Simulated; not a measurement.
The system is MnBr2.

```
CELL_PARAMETERS angstrom
1.93725 1.11847 6.60320
-1.93725 1.11847 6.60320
0.00000 -2.23694 6.60320
ATOMIC_POSITIONS crystal
Br 0.25739 0.25739 0.25739
Br 0.74261 0.74261 0.74261
Mn 0.00000 0.00000 0.00000
```

The cell comes from a database or a generator and needn't be the stable form of this composition.

Base run:

| Item | Value |
| --- | --- |
| Program | unnamed code |
| Functional | r2SCAN |
| Potentials or basis | built-in PAW |
| Cutoff | 500 eV (not typed: the program's choice for these potentials) |
| k mesh | 8 × 8 × 8 |
| Occupations | fermi-dirac, width 0.05 eV |
| Spin | collinear spin, ferromagnetic start |
| Starting moments | [0.0, 0.0, 4.0] μB |
| Hubbard terms | Mn d U = 3 eV |

Its results: band gap on the k mesh 4.02 eV, indirect (least direct gap 4.06 eV); pressure 1.0 GPa; net moment 5.00 μB per cell; site moments Br +0.05; Mn +4.60 μB; largest force 0.170 eV/Å.

Task: The run is repeated on the same cell with these changes: hubbard terms from Mn d U = 3 eV to none; hubbard projectors from ortho-atomic (the default) to none. What comes out?

Result: Band gap on the k mesh 2.60 eV, indirect (least direct gap 2.71 eV); pressure -0.1 GPa; net moment 5.00 μB per cell; site moments Br +0.09; Mn +4.52 μB; largest force 0.017 eV/Å.

The U term pushes filled and empty states of the shell apart.

Caveats: the magnetic or orbital state may not be the lowest; the PAW data sets come from PBE, with cores solved anew for the run's functional, which leaves a small shift of forces and pressure.

Wall times with 3 atoms in the input: r2SCAN+U band structure, 36 s; r2SCAN band structure, 42 s. They ran on 2 threads of Intel Xeon Platinum 8259CL (Skylake/Cascade Lake). Launch command: `dft run input.yaml --threads 2 --pin off --max-ram 5632MiB --backend cpu --events-out ev --progress --plain --runs-dir out`. This isn't a like-for-like benchmark. The hosts were shared with other jobs. The program was a development build.
